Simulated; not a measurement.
**MnFeAs, several self-consistent solutions**

```
Mn Fe As
1.0
     3.74290    0.00000    0.00000
     0.00000    3.74290    0.00000
     0.00000    0.00000    5.99470
Mn Fe As
2 2 2
Direct
  0.00000 0.50000 0.32930
  0.50000 0.00000 0.67070
  0.00000 0.00000 0.00000
  0.50000 0.50000 0.00000
  0.00000 0.50000 0.74600
  0.50000 0.00000 0.25400
```

Method: PBE, PAW datasets, plane waves to 420 eV, 8×8×5 Γ-centred mesh, fermi-dirac occupations of width 0.050 eV. The atoms are fixed and numbered as listed; spin is collinear, without spin-orbit coupling.

Different starts of the self-consistent cycle ended in different solutions. Their moments in μB:

| state | Mn1 | Mn2 | Fe3 | Fe4 | other atoms together | size of the net moment a cell |
| --- | --- | --- | --- | --- | --- | --- |
| A | 3.21 | 3.21 | 0.88 | 0.88 | -0.14 | 8.24 |
| B | 3.31 | -3.24 | 0.94 | 0.94 | -0.04 | 1.91 |
| C | 3.34 | 3.34 | -1.21 | -1.21 | -0.02 | 4.48 |
| D | 0.00 | 0.00 | 0.00 | 0.00 | 0.00 | 0.00 |

Site moments are taken in small spheres that don't touch (radius about 0.4 of the atom's shortest bond), so those of the magnetic atoms read low, and they needn't add up to the net moment. State D was run without spin polarisation.

Question: Rank the states by energy at zero smearing.

Answer: State B (antiparallel, not compensated) comes first by a margin too small to trust; C (antiparallel, not compensated) lies 0.8 meV above it, A (parallel moments) lies 13.5 meV above it, D (without moments) lies 280 meV above it, all counted an atom of the cell. The two lowest differ by only 1.2 meV for each atom with a column above, which mesh or functional could overturn.

Question: What does magnetism gain here?

Answer: 280 meV an atom of the cell against state D, which has none. In a metal like this the level decides whether moments form at all, so this is no ordering energy.

Of 5 runs begun from atoms with typed moments, each in a different pattern, 2 ended in state B: one start isn't enough to call a state the ground state.

The cell is that of a Crystallography Open Database entry, unchanged.

Caveats: only orders that fit this cell and collinear spins were tried, so the true order may need a larger cell or canted moments; atoms and cell are not relaxed, and each state would relax in its own way; the k mesh is coarse, so differences of a few meV are uncertain where a state is a metal; one start a pattern, so a lower state of the same pattern may exist; the nearest magnetic pairs stand parallel in every state found, so their coupling isn't measured; the nearest magnetic atoms form triangles, which frustrates antiparallel coupling, so the true order may be non-collinear or need another cell.
